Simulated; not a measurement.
Input and command of a calculation (plane waves; scalar-relativistic PAW potentials unless the input names others):

```yaml
crystal:
  lattice:
    - [3.7185933381, 0.0, 0.0]
    - [0.0, 3.7185933381, 0.0]
    - [0.0, 0.0, 3.3282671094]
  atoms:
    - { symbol: Ni, position: [0.0, 0.5, 0.1200301237] }
    - { symbol: Ni, position: [0.5, 0.0, 0.8799698763] }
    - { symbol: O, position: [0.5, 0.5, 0.0] }
    - { symbol: O, position: [0.0, 0.0, 0.0] }
basis:
  ecutwfc: 420
kpoints:
  mp_grid: { grid: [12, 12, 10] }
hamiltonian:
  xc: pbe
scf:
  occupations: { method: fermi_dirac, width: 0.3 }
  n_extra_bands: 0
  max_iter: 80
output:
  forces: true
  eigenvalues: true
  stress: true
```

```bash
dft run input.yaml --threads 1 --pin off --max-ram 2560MiB --backend cpu --events-out ev --progress --plain --runs-dir out
```

Q: Will this input run?

A: The program refuses it, because of too few bands (scf.n_extra_bands: not typed → 0). Also changed, but not at fault: scf.occupations: {"method": "gaussian", "width": 0.1} → {"method": "fermi_dirac", "width": 0.3}. With the sound run's settings it is accepted.

Abridged log:
```
Error: inconsistent input (scf.n_extra_bands, scf.occupations.method): n_bands = 24 leaves no empty band above the 24 bands per channel that the deck's 48 electrons occupy, and the occupations search for the Fermi level (a smearing at a finite width, or tetrahedra): a level found among occupied bands alone can fill a metal as an insulator; raise scf.n_extra_bands until at least 25 bands are solved (omitted, it auto-derives to 31) (see scf.n_extra_bands in the input reference)
```